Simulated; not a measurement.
**Mo₂N: what the smearing entropy tells about the Fermi level**

The calculation used an electronic-structure code, DFT r2SCAN, scalar-relativistic, plane waves, PAW.

```
Mo N
1.0
     1.44078    0.83184    5.00210
    -1.44078    0.83184    5.00210
     0.00000   -1.66367    5.00210
Mo N
2 1
Cartesian
  0.0000 0.0000 3.6449
  0.0000 0.0000 11.3614
  0.0000 0.0000 0.0000
```

- plane-wave cutoff: 500 eV
- Γ-centred k-mesh: 18×18×18
- spin treatment: unpolarised

The same metal under several smearings of width σ, on one mesh. F is the free energy, TS the smearing's entropy term for the cell of 3 atoms, and E = F + TS. Gaussian occupations are ½ erfc[(ε − μ)/σ], and N counts both spins.

```csv
rule,σ (eV),F − F(narrowest) (meV/atom),TS (meV/cell)
Fermi–Dirac,0.05,-2.350,13.905
Fermi–Dirac,0.1,-9.200,54.704
Fermi–Dirac,0.3,-84.359,516.860
Fermi–Dirac,0.5,-241.695,1510.851
Gaussian,0.02,0.000,0.405
Gaussian,0.1,-1.444,8.651
Gaussian,0.3,-12.521,74.574
```

**Question.** For a density of states N (both spins) that is flat over the smeared range, TS = Nσ²/2 (Gaussian) and (π²/3)Nσ² (Fermi–Dirac). What N does each run give?

**Answer.**
| rule | σ (eV) | N (states/eV a cell) |
| --- | --- | --- |
| Fermi–Dirac | 0.05 | 1.69 |
| Fermi–Dirac | 0.1 | 1.66 |
| Fermi–Dirac | 0.3 | 1.75 |
| Fermi–Dirac | 0.5 | 1.84 |
| Gaussian | 0.02 | 2.03 |
| Gaussian | 0.1 | 1.73 |
| Gaussian | 0.3 | 1.66 |

Equal entropy needs σ_Gauss = π√(2/3) σ_FD = 2.57 σ_FD, so a Fermi–Dirac width acts like a Gaussian one 2.57 times as large. At moderate widths N lies between 1.66 and 1.73, nearly constant, so the density of states is smooth near the Fermi level and the mesh resolves it. At the narrowest widths only the few mesh levels within σ of μ count, so N can scatter there.

**Question.** To second order F = E0 − TS/2 and E = E0 + TS/2. How well does E0 = (E + F)/2 undo the smearing?

**Answer.**
```csv
rule,σ (eV),F − E0(narrowest) (meV/atom),(E + F)/2 − E0(narrowest) (meV/atom)
Fermi–Dirac,0.05,-2.42,-0.10
Fermi–Dirac,0.1,-9.27,-0.15
Fermi–Dirac,0.3,-84.43,1.72
Fermi–Dirac,0.5,-241.76,10.05
Gaussian,0.02,-0.07,0.00
Gaussian,0.1,-1.51,-0.07
Gaussian,0.3,-12.59,-0.16
```

At Gaussian 0.3 eV the free energy is off by -12.59 meV/atom and the mean by -0.16. What remains is of order σ⁴ plus the mesh error of the narrowest run, which is no exact reference. Forces and stress are derivatives of F, not of E0, so they keep the σ² error.

6 further runs of this set aren't shown, and 1 didn't finish or converge.

Once the widths are put on a common entropy scale, the two rules describe the same electronic structure: Fermi–Dirac at 0.1 eV and Gaussian at 0.3 eV both give 1.66 states/eV a cell. The rise to 1.75 and 1.84 under the broadest Fermi–Dirac smearings therefore probably reflects the bands rather than the occupation function. Their long tails reach states further from the Fermi level, where the average density of states is higher. The positive errors left in the mean energy, 1.72 and 10.05 meV/atom, fit this picture, since a density of states that curves upward leaves a fourth-order term of that sign.

In a molybdenum-rich nitride the states at the Fermi level should be mainly Mo 4d, with the N 2p states mostly deeper in the bonding bands. That would explain a metallic density of states without a sharp peak, though no orbital projection is given to confirm it. The fitted N is an average over an energy window, so it can't rule out fine structure narrower than the smearing.

Cost: 7 timed runs behind this (r2SCAN single point; inputs of 3 atoms) took 20 s to 1.8 min of wall time each (median 22 s), on one thread of Intel Xeon 6975P-C (Granite Rapids) or Intel Xeon at 2.5 GHz (Skylake/Cascade Lake). Launch command: `dft run input.yaml --threads 1 --pin off --max-ram 2560MiB --backend cpu --events-out ev --progress --plain --runs-dir out`. The hosts were shared, so the times are rough. The program was a development build.
